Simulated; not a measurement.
# TePtSe (P3m1): notebook

One crystal, TePtSe, is run at these levels: PBEsol; tasks: relaxation of cell and atoms.

Program: an electronic-structure code. These are calculated values, not measurements. Logs are shortened: lines on timing, memory, paths and dates and some standing lists are left out, and cuts for length are marked.

## Step 1: Starting point

Symmetry: P3m1, No. 156, trigonal system. The conventional cell has a = 3.908 Å, b = 3.908 Å, c = 5.342 Å, α = 90.00°, β = 90.00°, γ = 120.00°. Pt (site symmetry 3m) has 3 Se at 2.59 Å and 3 Te at 2.65 Å as nearest neighbours. Te (site symmetry 3m) is surrounded by 3 Pt at 2.65 Å. Se (site symmetry 3m) has 3 Pt at 2.59 Å as nearest neighbours.

The cell comes from a database or a generator and needn't be the stable form of this composition.

## Step 2: Relaxation of cell and atoms, PBEsol

Contents of input.yaml:

```yaml
crystal:
  lattice:
    - [3.9076674072, 0.0, 0.0]
    - [-1.9538337036, 3.3841392442, 0.0]
    - [0.0, 0.0, 5.34241448]
  atoms:
    - { symbol: Pt, position: [0.3333333333, 0.6666666667, 0.99248566] }
    - { symbol: Te, position: [0.0, 0.0, 0.25261467] }
    - { symbol: Se, position: [0.6666666667, 0.3333333333, 0.75489867] }
hamiltonian:
  xc: pbesol
  pseudopotentials: { kind: paw }
kpoints:
  mp_grid: { grid: [8, 8, 5] }
scf:
  occupations: { method: fermi_dirac, width: 0.05 }
output:
  forces: true
  stress: true
  eigenvalues: true
  write_density: true
  write_potential: true
  elf: true
  volumetric_format: npy
relax:
  f_tol: 0.01
  max_steps: 40
  cell: { stress_tol: 0.05 }
```

Potentials or basis: built-in PAW.

Started as:

```bash
dft run input.yaml --threads 2 --pin off --max-ram 5632MiB --backend cpu --events-out ev --progress --plain --runs-dir out
```

Standard output:

```text
Warning: RAYON_NUM_THREADS=2 ignored (pool sized by the plan → 2); use --threads N
Engine: dft, x86_64-unknown-linux-gnu
Pseudopotentials: kind: paw
Pseudopotential: Pt, paw, valence charge 18, recommended cutoff 420 eV (normal), Pt.paw
Pseudopotential: Te, paw, valence charge 16, recommended cutoff 420 eV (normal), Te.paw
Pseudopotential: Se, paw, valence charge 16, recommended cutoff 420 eV (normal), Se.paw
Functional definition: PBEsol
  exchange = pbesol_x
  correlation = pbesol_c
Crystal: 3 atoms, lattice volume = 70.649 Å³
Basis set: ecut = 420 eV, 1397 PW (Γ), exchange–correlation on 54×54×72 points (8 copies of the dense FFT grid, shifted against one another)
Bands: 30, of which v1, the nominal top of the filled ones, is band 25 counted from 1 (24 counted from 0)
Symmetry: 6 space group operations
Space group: P3m1 (ITA 156), of the structure as read, at distance tolerance 4.1e-5 Å
k-points: 40 of 320 (time reversal used)
Non-local potential: Pt, projectors of the file, l = 0: 3, l = 1: 2, l = 2: 2, l = 3: 1
Non-local potential: Te, projectors of the file, l = 0: 2, l = 1: 2, l = 2: 2, l = 3: 2
Non-local potential: Se, projectors of the file, l = 0: 2, l = 1: 2, l = 2: 3, l = 3: 1
PAW form: soft (Blöchl's): semilocal exchange-correlation on the pseudo side does not see the compensation charge
PAW frozen core: Pt, regenerated for the run's functional, and the local potential with it (the file was generated under x = pbe(κ = 0.804, μ = 0.2195149727645171), c = pbe(β = 0.06672455060314922))
PAW frozen core: Te, regenerated for the run's functional, and the local potential with it (the file was generated under x = pbe(κ = 0.804, μ = 0.2195149727645171), c = pbe(β = 0.06672455060314922))
PAW frozen core: Se, regenerated for the run's functional, and the local potential with it (the file was generated under x = pbe(κ = 0.804, μ = 0.2195149727645171), c = pbe(β = 0.06672455060314922))
PAW one-centre angular grid: Pt, 590 points (default); XC on 64 Gauss nodes
PAW one-centre angular grid: Te, 590 points (default); XC on 64 Gauss nodes
PAW one-centre angular grid: Se, 590 points (default); XC on 64 Gauss nodes
Initial density: superposition of atomic densities (neutral atoms: chi_scale 0, normalization atom), corrected by the library's trained network
Initial wavefunctions: pseudopotential atomic-orbital guess
Functional: x = pbesol(κ = 0.804, μ = 0.12345679012345678), c = pbesol(β = 0.046)
SCF iter   1: F=—  HF=-24710.691912 eV  |F-HF|=—  |Δ(HF+E_count)|=         —  Δρ=3.66e-3  dr2=9.57e-3  ethr=1.77e-3  ⟨swp⟩=6.3  Hψ=5144  notcnv=0
preconditioner: auto → LDOS  [metal: Δε(μ)=0.102 eV  Ē_g=9.254 eV  σ=0.050 eV  W_gap=0.43  n_scr=22 (ndim 8)  ℏωp=20.7 eV  f_vac=0.031  D(μ)=0.85/eV (n_scr^D=2)  β→1.0]
SCF iter   2: F=—  HF=-24710.692547 eV  |F-HF|=—  |Δ(HF+E_count)|=   6.35e-4  Δρ=2.80e-3  dr2=7.42e-3  ethr=1.91e-5  ⟨swp⟩=2.0  Hψ=2675  notcnv=0  defer=5
SCF iter   3: F=—  HF=-24710.689833 eV  |F-HF|=—  |Δ(HF+E_count)|=   2.71e-3  Δρ=3.97e-4  dr2=1.71e-4  ethr=1.48e-5  ⟨swp⟩=2.3  Hψ=2225  notcnv=0  defer=5
SCF iter   4: F=—  HF=-24710.689797 eV  |F-HF|=—  |Δ(HF+E_count)|=   3.52e-5  Δρ=1.06e-4  dr2=7.85e-6  ethr=3.42e-7  ⟨swp⟩=2.0  Hψ=1835  notcnv=0  defer=5
SCF iter   5: F=—  HF=-24710.689789 eV  |F-HF|=—  |Δ(HF+E_count)|=   8.17e-6  Δρ=2.45e-5  dr2=3.27e-7  ethr=1.57e-8  ⟨swp⟩=2.0  Hψ=1755  notcnv=0  defer=5
SCF iter   6: F=-24710.689790 eV  HF=-24710.689790 eV  |F-HF|=1.48e-8  |Δ(HF+E_count)|=   3.21e-7  Δρ=6.81e-6  dr2=4.20e-8  ethr=2.00e-10  ⟨swp⟩=10.5  Hψ=9098  notcnv=0
SCF 1 converged in 6 iterations: F = -24710.689790 eV  dr2 = 4.20e-8
  Residual-converged pass: ⟨swp⟩=1.0  Hψ=1360  notcnv=0  max |occ|·‖R‖ = 7.0e-9 eV (tolerance 1.0e-8 eV)  dr2=4.20e-8  dr2_onsite=6.06e-9  max |Δocc| = 9.4e-12
relax step   1: F+E_penalty+E_count = -24710.68978962 eV  Δ(F+E_penalty+E_count) = +0.000e0 eV  max|allowed force component| = 1.066e-1 eV/Å  Δτ_max = 0.0000 Å  P = -2.409 GPa  Ω = 70.649 Å³  (6 SCF iters, dr2 threshold 1.00e-7 eV, accepted)
Crystal: 3 atoms, lattice volume = 64.852 Å³
Basis set: ecut = 420 eV, 1265 PW (Γ), exchange–correlation on 54×54×72 points (8 copies of the dense FFT grid, shifted against one another)
Initial density: handed on by an earlier stage of this run
Initial wavefunctions: those handed on with the density
iter 1 solved again at ethr=5.25e-5 eV; its pass at ethr=3.10e-3 eV (dr2=2.63e-2 eV) is discarded
SCF iter   1: F=—  HF=-24710.726282 eV  |F-HF|=—  |Δ(HF+E_count)|=         —  Δρ=6.78e-3  dr2=2.61e-2  ethr=5.25e-5  ⟨swp⟩=2.0  Hψ=7142  notcnv=0
[... 48 lines left out ...]
SCF iter   1: F=—  HF=-24710.747389 eV  |F-HF|=—  |Δ(HF+E_count)|=         —  Δρ=2.01e-4  dr2=7.28e-6  ethr=1.70e-8  ⟨swp⟩=3.0  Hψ=6608  notcnv=0
preconditioner: auto → LDOS  [insulator: Δε(μ)=0.120 eV  Ē_g=9.485 eV  σ=0.050 eV  W_gap=0.54  n_scr=22 (ndim 8)  ℏωp=21.5 eV  f_vac=0.010  D(μ)=1.17/eV (n_scr^D=2)  ε∞_Penn≈6.1  β→1.0]
SCF iter   2: F=—  HF=-24710.747388 eV  |F-HF|=—  |Δ(HF+E_count)|=   1.04e-6  Δρ=5.23e-5  dr2=2.43e-6  ethr=1.46e-8  ⟨swp⟩=2.0  Hψ=2082  notcnv=0
SCF iter   3: F=—  HF=-24710.747387 eV  |F-HF|=—  |Δ(HF+E_count)|=   7.88e-7  Δρ=1.61e-5  dr2=2.84e-7  ethr=4.87e-9  ⟨swp⟩=2.0  Hψ=2043  notcnv=0
SCF iter   4: F=-24710.747387 eV  HF=-24710.747387 eV  |F-HF|=3.72e-9  |Δ(HF+E_count)|=   9.28e-8  Δρ=2.83e-6  dr2=5.27e-9  ethr=3.37e-11  ⟨swp⟩=8.2  Hψ=9580  notcnv=0
SCF 6 converged in 4 iterations: F = -24710.747387 eV  dr2 = 5.27e-9
relax step   6: F+E_penalty+E_count = -24710.74738702 eV  Δ(F+E_penalty+E_count) = -2.528e-5 eV  max|allowed force component| = 9.761e-3 eV/Å  Δτ_max = 0.0016 Å  P = +0.029 GPa  Ω = 65.477 Å³  energy of the carried Pulay correction = +1.150e-3 eV  (4 SCF iters, dr2 threshold 1.69e-8 eV, accepted)
Initial wavefunctions: pseudopotential atomic-orbital guess (no wavefunctions were taken with the density)
iter 1 solved again at ethr=2.24e-7 eV; its pass at ethr=3.10e-3 eV (dr2=1.12e-4 eV) is discarded
SCF iter   1: F=—  HF=-24710.746306 eV  |F-HF|=—  |Δ(HF+E_count)|=         —  Δρ=1.37e-4  dr2=1.74e-6  ethr=2.24e-7  ⟨swp⟩=3.8  Hψ=7978  notcnv=0
SCF iter   2: F=—  HF=-24710.746297 eV  |F-HF|=—  |Δ(HF+E_count)|=   9.28e-6  Δρ=2.54e-5  dr2=2.24e-7  ethr=3.48e-9  ⟨swp⟩=2.0  Hψ=2202  notcnv=0
SCF iter   3: F=—  HF=-24710.746297 eV  |F-HF|=—  |Δ(HF+E_count)|=   2.18e-7  Δρ=6.07e-6  dr2=2.52e-8  ethr=4.47e-10  ⟨swp⟩=2.0  Hψ=2204  notcnv=0
SCF iter   4: F=—  HF=-24710.746297 eV  |F-HF|=—  |Δ(HF+E_count)|=   1.84e-8  Δρ=1.35e-6  dr2=1.02e-9  ethr=5.04e-11  ⟨swp⟩=2.0  Hψ=2043  notcnv=0
SCF iter   5: F=—  HF=-24710.746297 eV  |F-HF|=—  |Δ(HF+E_count)|=  3.42e-10  Δρ=3.92e-7  dr2=1.14e-10  ethr=2.05e-12  ⟨swp⟩=2.0  Hψ=1985  notcnv=0
SCF iter   6: F=-24710.746297 eV  HF=-24710.746297 eV  |F-HF|=7.28e-12  |Δ(HF+E_count)|=  2.91e-11  Δρ=8.88e-8  dr2=3.21e-12  ethr=1.00e-12  ⟨swp⟩=7.2  Hψ=5995  notcnv=0
SCF 7 converged in 6 iterations: F = -24710.746297 eV  dr2 = 3.21e-12
relax step   7: F+E_penalty+E_count = -24710.74629680 eV  Δ(F+E_penalty+E_count) = +1.090e-3 eV  max|allowed force component| = 9.647e-3 eV/Å  Δτ_max = 0.0000 Å  P = +0.029 GPa  Ω = 65.477 Å³  stress off target by 2.96e-2 GPa  SCF on the basis re-selected at this cell (its energy is not comparable with the rows above)  (6 SCF iters)
basis re-selected at this cell: Δ(F+E_penalty+E_count) = +1.090e-3 eV, ΔP = -0.000 GPa vs the last step (what re-selecting the basis moved, of the pressure what is left beyond the Pulay correction that the steps carried, after the strain that the cell walked since its last selection, with what the two solves' SCF thresholds leave and, on support functions, any second-order correction that the steps lacked; it is no measure of the basis error at this ecutwfc). This SCF's stress stands 2.96e-2 GPa from its target on what of the cell is left free (relax.cell.stress_tol is 5.00e-2 GPa) and its largest allowed force component is 9.65e-3 eV/Å (relax.f_tol is 1.00e-2 eV/Å): within both
SCF converged after 6 iterations
Free energy (F): -24710.746297 eV
Harris-Foulkes:  -24710.746297 eV  (|F-HF|=7.28e-12)
Internal energy: -24710.736460 eV  (E = F + TS)
E sigma→0 (E₀):  -24710.741379 eV
Entropy (-TS):   -0.009836 eV (-3.279 meV/atom)
Fermi energy:    13.868104 eV
--- Per-component energies (eV) ---
  E_band       = -811.308383
  E_kinetic    = 938.673793
  E_local      = -5431.411536  (includes V_loc(G=0)·N_el)
  E_nonlocal   = -696.838662
  E_hartree    = 2670.120420
  E_xc         = -488.089280
  E_vxc        = -506.108720  (∫ρ·V_xc dr)
  E_paw        = -15770.132392  (= ΣΔE_a)
  E_vpaw       = -455.863513  (= ΣTr[D̂ρ^β])
  E_aug_tail   = -0.000588  (compensation charges beyond the density's cutoff)
  E_ewald      = -5934.728463
  E_core_change = 1.670247  (= ΣΔE_core)
  E_smearing   = -0.009836  (= −TS)
  E_closure    = -0.000000  (closes the sum)
  Σ components = -24710.746297   (vs F -24710.746297, Δ=0.00e0)
--- Forces (eV/Å), atoms counted from 1 ---
  atom   1  Pt    -0.00000000    -0.00000000    -0.00850992
  atom   2  Te     0.00000000    -0.00000000     0.00964687
  atom   3  Se    -0.00000000     0.00000000    -0.00113755
  max |Σ_I F_I| component: 6.01e-7 eV/Å
--- Stress (GPa, compression-positive) ---
        0.029606      -0.000000      -0.000000
        0.000000       0.029606      -0.000000
        0.000000      -0.000000       0.026713
  P = ⅓ Tr σ = 0.0286 GPa (0.286 kbar)
--- Band table (eV; the first three rows and the last of 40) ---
  k-point 0: bands = ["-85.4014", "-39.6193", "-39.6193", "-39.5347", "-34.6520", "-34.6520", "-34.6515", "-34.6479", "-34.6479", "-23.7463", "-23.7463", "-23.7327", "-23.7327", "-23.7280", "-1.2234", "2.3748", "6.8759", "7.8457", "7.8457", "10.0659", "10.0659", "11.2765", "13.0463", "13.0463", "14.8913", "14.8913", "15.0440", "16.4140", "18.2431", "20.3518"]
  k-point 1: bands = ["-85.4014", "-39.6193", "-39.6193", "-39.5347", "-34.6520", "-34.6520", "-34.6515", "-34.6479", "-34.6479", "-23.7463", "-23.7463", "-23.7327", "-23.7327", "-23.7279", "-1.0467", "1.8453", "7.5776", "7.8836", "7.8836", "10.0457", "10.0457", "11.2777", "12.7446", "12.7446", "13.9658", "15.3476", "15.3476", "17.0051", "18.9725", "20.1425"]
  k-point 2: bands = ["-85.4014", "-39.6193", "-39.6193", "-39.5347", "-34.6520", "-34.6520", "-34.6515", "-34.6479", "-34.6479", "-23.7463", "-23.7463", "-23.7327", "-23.7327", "-23.7278", "-0.6218", "0.9803", "7.9472", "7.9472", "8.8547", "10.0185", "10.0185", "11.1829", "12.3669", "12.3669", "12.5599", "16.0774", "16.0774", "18.1134", "19.6448", "19.6448"]
  k-point 39: bands = ["-85.4013", "-39.6234", "-39.6222", "-39.5344", "-34.6524", "-34.6519", "-34.6515", "-34.6479", "-34.6477", "-23.7448", "-23.7432", "-23.7335", "-23.7324", "-23.7248", "0.2904", "1.9899", "7.1274", "7.6040", "8.2426", "9.1855", "9.7679", "10.0979", "10.4486", "11.2018", "11.4923", "15.5274", "16.3207", "19.1208", "20.3967", "21.3156"]
--- Relaxed structure (6 steps of the walk, 6 accepted, 1 SCFs on fresh bases) ---
  F+E_penalty+E_count = -24710.74629680 eV   max|allowed force component| = 9.647e-3 eV/Å   (the final SCF, on the basis selected at the relaxed cell)
  cell:  # Å, volume = 65.4769 Å³
    - [3.9120666574247482, -3.2560992500054984e-19, -1.0887283748936932e-17]
    - [-1.9560333287123741, 3.3879491066279073, 5.443641874468482e-18]
    - [-1.4884680881697e-17, 1.7912418423201816e-32, 4.940206620365965]
  atoms:
    - { symbol: Pt, position: [0.33333333333333326, 0.6666666666666665, 0.9906789345601476] }
    - { symbol: Te, position: [8.622742112775551e-19, 2.1344394715349113e-33, 0.2696572929645132] }
    - { symbol: Se, position: [0.6666666666666665, 0.33333333333333326, 0.7396627724753396] }
```

It took 72 s on 2 threads of Intel Xeon at 2.50GHz (Skylake/Cascade Lake), shared host; peak memory 0.43 GiB.

Results:

| Quantity | Value |
| --- | --- |
| Free energy | -24710.7463 eV |
| Relaxed volume | 21.83 Å³/atom |
| Relaxed cell | a = 3.912 Å, b = 3.912 Å, c = 4.940 Å, α = 90.00°, β = 90.00°, γ = 120.00° |
| Space group after relaxing (to 0.05 Å) | P3m1 (No. 156) |
| Energy gained by relaxing | 18.8 meV/atom |
| Ionic steps | 7 |
| Pressure after relaxing | 0.0 GPa |
| Largest force after relaxing | 0.010 eV/Å |
| Band gap on the k mesh | none (metal or under the smearing width) |

Forces in eV/Å, atoms in the order of the input:
```
Pt   0.000  0.000 -0.009
Te   0.000  0.000  0.010
Se   0.000  0.000 -0.001
```

The path:
```csv
step,energy change (eV),largest force (eV/Å),volume (Å³)
1,0.0000,0.1067,70.65
2,-0.0307,0.0733,64.85
3,-0.0523,0.0623,65.95
4,-0.0574,0.0457,65.26
5,-0.0576,0.0164,65.53
6,-0.0576,0.0098,65.48
7,-0.0565,0.0096,65.48
```

Final structure:
```
Pt Te Se
1.0
     3.91207    0.00000    0.00000
    -1.95603    3.38795    0.00000
     0.00000    0.00000    4.94021
Pt Te Se
1 1 1
Direct
  0.33333 0.66667 0.99068
  0.00000 0.00000 0.26966
  0.66667 0.33333 0.73966
```

Caveat: the plane-wave basis is chosen anew once the cell has moved, so the energies of steps on either side of that aren't comparable; the PAW data sets come from PBE, with cores solved anew for the run's functional, which leaves a small shift of forces and pressure. Spin-orbit coupling is left out, which matters for the levels of Pt, Te.

(Part 1 of 2 ends here.)
